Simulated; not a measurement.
# HgS (F-43m): further runs

One crystal, HgS, is run at these levels: LDA, r2SCAN, PBE; tasks: phonons, elastic constants, band structure.

Everything below comes from runs of the program. Logs are shortened: lines on timing, memory, paths and dates and some standing lists are left out, and cuts for length are marked.

### 1 Starting point

It takes space group F-43m (No. 216, cubic). The conventional cell has a = 5.852 Å, b = 5.852 Å, c = 5.852 Å, α = 90.00°, β = 90.00°, γ = 90.00°. Hg (site symmetry -43m) has 4 S at 2.53 Å as nearest neighbours. Around S (site symmetry -43m) lie 4 Hg at 2.53 Å.

Measurements of this composition are mostly on another form, of space group No. 152.

### 2 Phonons, LDA

Input file input.yaml:

```yaml
crystal:
  lattice:
    - [0.0, 2.92585, 2.92585]
    - [2.92585, 0.0, 2.92585]
    - [2.92585, 2.92585, 0.0]
  atoms:
    - { symbol: Hg, position: [0.0, 0.0, 0.0] }
    - { symbol: S, position: [0.75, 0.75, 0.75] }
hamiltonian:
  xc: lda
  pseudopotentials: { kind: paw }
kpoints:
  mp_grid: { grid: [6, 6, 6] }
scf:
  occupations: { method: fermi_dirac, width: 0.05 }
phonons:
  method: dfpt
  qmesh: [2, 2, 2]
  temperatures: { t_max: 1000, t_step: 100 }
  qpath:
    path:
      - [[0.0, 0.0, 0.0], [0.5, 0.0, 0.5], [0.5, 0.25, 0.75], [0.375, 0.375, 0.75], [0.0, 0.0, 0.0], [0.5, 0.5, 0.5], [0.625, 0.25, 0.625], [0.5, 0.25, 0.75], [0.5, 0.5, 0.5], [0.375, 0.375, 0.75]]
      - [[0.625, 0.25, 0.625], [0.5, 0.0, 0.5]]
    npoints: 8
```

Potentials or basis: built-in PAW.

On the command line:

```
> dft run input.yaml --threads 2 --pin off --max-ram 5632MiB --backend cpu --events-out ev --progress --plain --runs-dir out
```

Log:

```text
Warning: phonons: the dynamical matrix that this run interpolates holds no multipole term above the dipole-dipole one, and a site of this crystal is no centre of inversion, so its interpolated transverse optical and acoustic branches and sound speeds can stay off near Gamma, and the density of states and the thermodynamics with them. What a run solves at a wave vector of phonons.qpoints, Gamma apart, where the deck admits one, is free of this, and under fd what a larger phonons.supercell samples
Warning: RAYON_NUM_THREADS=2 ignored (pool sized by the plan → 2); use --threads N
Engine: dft, x86_64-unknown-linux-gnu
Pseudopotentials: kind: paw
Pseudopotential: Hg, paw, valence charge 20, recommended cutoff 420 eV (normal), Hg.paw
Pseudopotential: S, paw, valence charge 6, recommended cutoff 420 eV (normal), S.paw
Functional definition: SPW92
  exchange = slater_x
  correlation = pw_c
Crystal: 2 atoms, lattice volume = 50.094 Å³
Basis set: ecut = 420 eV, 941 PW (Γ), exchange–correlation on 60×60×60 points (8 copies of the dense FFT grid, shifted against one another)
Bands: 17, of which v1, the nominal top of the filled ones, is band 13 counted from 1 (12 counted from 0)
Symmetry: 24 space group operations
k-points: 16 of 216 (time reversal used)
Non-local potential: Hg, projectors of the file, l = 0: 3, l = 1: 2, l = 2: 2, l = 3: 1
Non-local potential: S, projectors of the file, l = 0: 2, l = 1: 2, l = 2: 2
PAW form: soft (Blöchl's): semilocal exchange-correlation on the pseudo side does not see the compensation charge
PAW frozen core: Hg, regenerated for the run's functional, and the local potential with it (the file was generated under x = pbe(κ = 0.804, μ = 0.2195149727645171), c = pbe(β = 0.06672455060314922))
PAW frozen core: S, regenerated for the run's functional, and the local potential with it (the file was generated under x = pbe(κ = 0.804, μ = 0.2195149727645171), c = pbe(β = 0.06672455060314922))
PAW one-centre angular grid: Hg, 590 points (default); XC on 64 Gauss nodes
PAW one-centre angular grid: S, 110 points (default); XC on 64 Gauss nodes
Initial density: superposition of atomic densities (neutral atoms: chi_scale 0, normalization atom), corrected by the library's trained network
Initial wavefunctions: pseudopotential atomic-orbital guess
Functional: x = slater, c = lda
SCF iter   1: F=—  HF=-14392.302722 eV  |F-HF|=—  |Δ(HF+E_count)|=         —  Δρ=6.46e-3  dr2=2.40e-2  ethr=1.77e-3  ⟨swp⟩=5.8  Hψ=1352  notcnv=0
preconditioner: auto → none  [insulator: Δε(μ)=0.862 eV  Ē_g=11.316 eV  σ=0.050 eV  W_gap=0.68  n_scr=14 (ndim 8)  ℏωp=22.3 eV  f_vac=0.120  D(μ)=0.13/eV (n_scr^D=0)  ε∞_Penn≈4.9]
SCF iter   2: F=—  HF=-14392.295978 eV  |F-HF|=—  |Δ(HF+E_count)|=   6.74e-3  Δρ=2.52e-3  dr2=1.65e-3  ethr=9.21e-5  ⟨swp⟩=2.4  Hψ=539  notcnv=0
SCF iter   3: F=—  HF=-14392.295537 eV  |F-HF|=—  |Δ(HF+E_count)|=   4.40e-4  Δρ=1.16e-3  dr2=3.74e-4  ethr=6.34e-6  ⟨swp⟩=2.0  Hψ=417  notcnv=0
SCF iter   4: F=—  HF=-14392.295449 eV  |F-HF|=—  |Δ(HF+E_count)|=   8.85e-5  Δρ=3.30e-4  dr2=4.66e-5  ethr=1.44e-6  ⟨swp⟩=2.2  Hψ=398  notcnv=0
SCF iter   5: F=—  HF=-14392.295433 eV  |F-HF|=—  |Δ(HF+E_count)|=   1.58e-5  Δρ=2.80e-5  dr2=2.12e-7  ethr=1.79e-7  ⟨swp⟩=2.1  Hψ=400  notcnv=0
SCF iter   6: F=—  HF=-14392.295434 eV  |F-HF|=—  |Δ(HF+E_count)|=   4.44e-7  Δρ=5.06e-6  dr2=7.71e-9  ethr=8.17e-10  ⟨swp⟩=2.4  Hψ=467  notcnv=0
SCF iter   7: F=—  HF=-14392.295434 eV  |F-HF|=—  |Δ(HF+E_count)|=   2.44e-9  Δρ=5.42e-7  dr2=5.71e-11  ethr=2.97e-11  ⟨swp⟩=2.1  Hψ=419  notcnv=0
SCF iter   8: F=-14392.295434 eV  HF=-14392.295434 eV  |F-HF|=0.00e0  |Δ(HF+E_count)|=  3.64e-11  Δρ=5.00e-8  dr2=4.89e-13  ethr=1.00e-12  ⟨swp⟩=5.9  Hψ=1174  notcnv=0
SCF 1 converged in 8 iterations: F = -14392.295434 eV  dr2 = 4.89e-13
[... 22 lines left out ...]
NSCF: frozen V_eff on 92 k-points
DFPT response loops at q = (0, -0.5, -0.5) (fractional): mixed as the last ones told, above
SCF converged after 8 iterations
Free energy (F): -14392.295434 eV
Harris-Foulkes:  -14392.295434 eV  (|F-HF|=0.00e0)
Internal energy: -14392.294428 eV  (E = F + TS)
E sigma→0 (E₀):  -14392.294931 eV
Entropy (-TS):   -0.001005 eV (-0.503 meV/atom)
Fermi energy:    8.081474 eV
--- Per-component energies (eV) ---
  E_band       = -502.223311
  E_kinetic    = 709.769005
  E_local      = -3435.891861  (includes V_loc(G=0)·N_el)
  E_nonlocal   = 110.361771
  E_hartree    = 1456.772977
  E_xc         = -314.300897
  E_vxc        = -348.575094  (∫ρ·V_xc dr)
  E_paw        = -10223.398469  (= ΣΔE_a)
  E_vpaw       = -451.433985  (= ΣTr[D̂ρ^β])
  E_aug_tail   = 0.000875  (compensation charges beyond the density's cutoff)
  E_ewald      = -2696.337119
  E_core_change = 0.729290  (= ΣΔE_core)
  E_smearing   = -0.001005  (= −TS)
  E_closure    = -0.000000  (closes the sum)
  Σ components = -14392.295434   (vs F -14392.295434, Δ=0.00e0)
--- Band table (eV; the first three rows and the last of 16) ---
  k-point 0: bands = ["-106.4030", "-54.7200", "-54.7200", "-54.7200", "-5.2370", "0.9025", "0.9025", "0.9025", "1.8181", "1.8181", "7.3761", "8.0437", "8.0437", "8.0437", "13.8840", "13.8840", "13.8840"]
  k-point 1: bands = ["-106.4030", "-54.7203", "-54.7201", "-54.7201", "-5.1013", "0.9505", "0.9652", "0.9652", "1.8150", "1.8150", "5.9904", "7.7822", "7.7822", "8.9545", "13.3392", "14.2237", "14.2237"]
  k-point 2: bands = ["-106.4030", "-54.7207", "-54.7202", "-54.7202", "-4.8180", "1.0705", "1.0705", "1.3030", "1.8469", "1.8469", "4.0281", "7.2898", "7.2898", "9.4241", "13.8752", "14.6060", "14.6060"]
  k-point 15: bands = ["-106.4030", "-54.7208", "-54.7205", "-54.7204", "-4.4826", "1.1739", "1.4194", "1.5910", "1.8676", "2.5148", "2.8690", "5.2816", "5.6693", "11.5960", "12.4016", "15.5613", "15.8041"]
--- Phonons (Γ-DFPT): 2 representative perturbations + reference (Σ response iterations 6) ---
  ASR residual: 3.011e-5 → 0.000e0 eV/Å²; symmetrization residual: 2.998e-6 eV/Å²
  ASR residual per site (eV/Å²): 3.01e-5 1.97e-5
  Γ frequencies (cm⁻¹): 0.00 0.00 0.00 173.23 173.23 173.23
--- Phonons (arbitrary-q DFPT): 3 irreducible q on the 2×2×2 mesh ---
  q = [0.0000, 0.0000, 0.0000] (star 1, of the zone-centre solve; hermiticity 1.97e-6, symmetrization 2.38e-12): -0.00 0.00 0.00 173.23 173.23 173.23
  q = [0.0000, 0.0000, -0.5000] (star 4, 2 solved perturbations on 68 of 216 k-point pairs; hermiticity 9.26e-7, symmetrization 5.69e-13): 26.08 26.08 91.16 219.78 219.78 288.07
  q = [0.0000, -0.5000, -0.5000] (star 3, 4 solved perturbations in 152 linear systems a pass and spin channel, the states on 46 of 216 k-point pairs; hermiticity 2.05e-6, symmetrization 5.68e-13): 27.06 27.06 99.45 258.92 258.92 273.45
  sum rule: each row above includes the acoustic sum rule's correction from the zone centre's row sums; it moved no ω² by more than (0.41 cm⁻¹)²
  mesh force constants: q→R imaginary residual 4.38e-17; ASR residual 3.011e-5 → 0.000e0 eV/Å²; symmetrization residual 2.665e-15 eV/Å²
  interpolated dispersion: 82 rows × 6 modes
  density of states and harmonic sums: on the 18×18×18 q-mesh, interpolated from the force constants of a 2×2×2 supercell (no non-analytic term)
  largest difference from the sums on the solved wave vectors: F 6.61e-2 eV, S 9.84e-5 and C_V 3.23e-5 eV/K
  zero-point energy: 0.054570 eV/cell   skipped modes (ω ≤ 0): 3   left out of the sums: 8.57e-5 of the cell's modes: C_V's classical limit lies that fraction below 3 k_B per atom; for a crystal, a wire or a layer, F and S can be off by more, and a phonons.interpolated_qmesh denser along its periods is the remedy for the sampling
```

phbands.tsv:

```text
# q_distance	omega_0_inv_cm	omega_1_inv_cm	omega_2_inv_cm	omega_3_inv_cm	omega_4_inv_cm	omega_5_inv_cm	omega_0_thz	omega_1_thz	omega_2_thz	omega_3_thz	omega_4_thz	omega_5_thz
# format = dft-phbands/1
# published_state_doubts = phonon_interpolation_lacks_dipole_term
[... 81 lines left out ...]
6.702716	27.016567	38.316694	96.699007	256.110838	262.316110	272.446109	0.809936	1.148706	2.898963	7.678010	7.864039	8.167729
6.750169	27.035981	34.075025	97.879337	257.334562	260.920730	272.886118	0.810518	1.021544	2.934349	7.714696	7.822207	8.180920
6.797622	27.047473	30.456890	98.746036	258.214045	259.837838	273.200943	0.810863	0.913075	2.960332	7.741062	7.789742	8.190358
6.845075	27.053408	27.957960	99.275675	258.743890	259.154310	273.388421	0.811041	0.838159	2.976210	7.756947	7.769251	8.195979
6.892528	27.055225	27.055225	99.453845	258.920864	258.920864	273.450552	0.811095	0.811095	2.981551	7.762252	7.762252	8.197841
```

phdos.tsv:

```text
# omega_inv_cm	omega_thz	g_bin_mean(omega)[modes/inv_cm]
# format = dft-phdos/2
# interpolated_qmesh = 18 18 18
# force_constants_supercell = 2 2 2
# published_state_doubts = phonon_interpolation_lacks_dipole_term
# lo_to_splitting: not included (the non-analytic LO-TO correction is not applied to the interpolated dynamical matrix; polar crystals: no LO-TO splitting at GAMMA, and LO and other optical branches, acoustic branches and sound speeds, and with them the density of states and the thermodynamics, can be off between the wave vectors that the force constants were sampled on, most near GAMMA; a larger extent of the force constants narrows that region and is not shown to mend the acoustic slopes)
# g_bin_mean(omega): the modes in a bin one row spacing wide, centred on omega, divided by that spacing. A flat band (one whose frequency is the same at every q-point) is counted whole in the row whose bin holds it (on the edge of two bins, in the lower row). The modes of the run's own cell are the sum of g_bin_mean times the row spacing in inv_cm (a plain sum, not the trapezoid rule); for a one-atom cell on a GAMMA-only q-mesh every row is zero, so that sum is 0, not 3
0.000000	0.000000	2.485842e-7
0.576138	0.017272	6.463188e-6
1.152277	0.034544	2.436125e-5
1.728415	0.051817	5.419135e-5
2.304554	0.069089	9.595349e-5
2.880692	0.086361	1.496477e-4
[... 493 lines left out ...]
287.493108	8.618827	2.278895e-3
288.069247	8.636099	8.453953e-5
```

Run time: 33 s. Hardware: 2 threads of Intel Xeon at 2.50GHz (Skylake/Cascade Lake), shared host; peak memory 0.53 GiB.

What came out:

- Free energy: -14392.2954 eV
- Band gap on the k mesh: none (metal or under the smearing width)
- Highest phonon frequency: 288 cm⁻¹

Levels at points of the mesh, in eV from the Fermi level:
```
             k point  band 10  band 11  band 12  band 13  band 14  band 15  band 16  band 17
  (0.00, 0.00, 0.00)    -6.26    -0.71    -0.04    -0.04    -0.04     5.80     5.80     5.80
 (0.00, 0.00, -0.50)    -5.86    -5.66    -1.03    -1.03     1.38     6.55     6.55     6.64
(0.00, -0.50, -0.50)    -5.84    -4.99    -2.41    -2.41     3.05     3.16     8.18    10.01
```

Phonon frequencies in cm⁻¹ (negative: imaginary):
```tsv
q point	frequencies
(0.000, 0.000, 0.000)	0 0 0 173 173 173
(0.000, 0.000, -0.500)	26 26 91 220 220 288
(0.000, -0.500, -0.500)	27 27 99 259 259 273
```

Caveat: the q mesh is small, so phonon branches between its points and thermal values are rough; the PAW data sets come from PBE, with cores solved anew for the run's functional, which leaves a small shift of forces and pressure.

### 3 Elastic constants, LDA

Input file input.yaml:

```yaml
crystal:
  lattice:
    - [0.0, 2.92585, 2.92585]
    - [2.92585, 0.0, 2.92585]
    - [2.92585, 2.92585, 0.0]
  atoms:
    - { symbol: Hg, position: [0.0, 0.0, 0.0] }
    - { symbol: S, position: [0.75, 0.75, 0.75] }
hamiltonian:
  xc: lda
  pseudopotentials: { kind: paw }
kpoints:
  mp_grid: { grid: [6, 6, 6] }
scf:
  occupations: { method: fermi_dirac, width: 0.05 }
output:
  forces: true
  stress: true
elastic:
  mode: relaxed_ion
  stencil: two_point
```

Potentials or basis: built-in PAW.

On the command line:

```
> dft run input.yaml --threads 2 --pin off --max-ram 5632MiB --backend cpu --events-out ev --progress --plain --runs-dir out
```

Wall time 23 s (2 threads of Intel Xeon at 2.50GHz (Skylake/Cascade Lake), shared host); peak memory 0.39 GiB.

Results (log left out):

- Free energy: -14392.2954 eV
- Pressure: -1.3 GPa
- Band gap on the k mesh: none (metal or under the smearing width)
- Elastic constants C11, C12, C44: 72, 55, 26 GPa
- Voigt bulk modulus: 61 GPa

Levels at points of the mesh, in eV from the Fermi level:
| k point | band 10 | band 11 | band 12 | band 13 | band 14 | band 15 | band 16 | band 17 |
| --- | --- | --- | --- | --- | --- | --- | --- | --- |
| (0.00, 0.00, 0.00) | -6.26 | -0.71 | -0.04 | -0.04 | -0.04 | 5.80 | 5.80 | 5.80 |
| (0.00, 0.00, -0.50) | -5.86 | -5.66 | -1.03 | -1.03 | 1.38 | 6.55 | 6.55 | 6.64 |
| (0.00, -0.50, -0.50) | -5.84 | -4.99 | -2.41 | -2.41 | 3.05 | 3.16 | 8.18 | 10.01 |

Elastic tensor in Voigt notation (GPa, in the Cartesian axes of the cell as first typed):
```
72 55 55  0  0  0
55 72 55  0  0  0
55 55 72  0  0  0
 0  0  0 26  0  0
 0  0  0  0 26  0
 0  0  0  0  0 26
```

Caveat: elastic constants of metals need much finer meshes, so these are rough; the PAW data sets come from PBE, with cores solved anew for the run's functional, which leaves a small shift of forces and pressure.

[end of part 1 of 2]
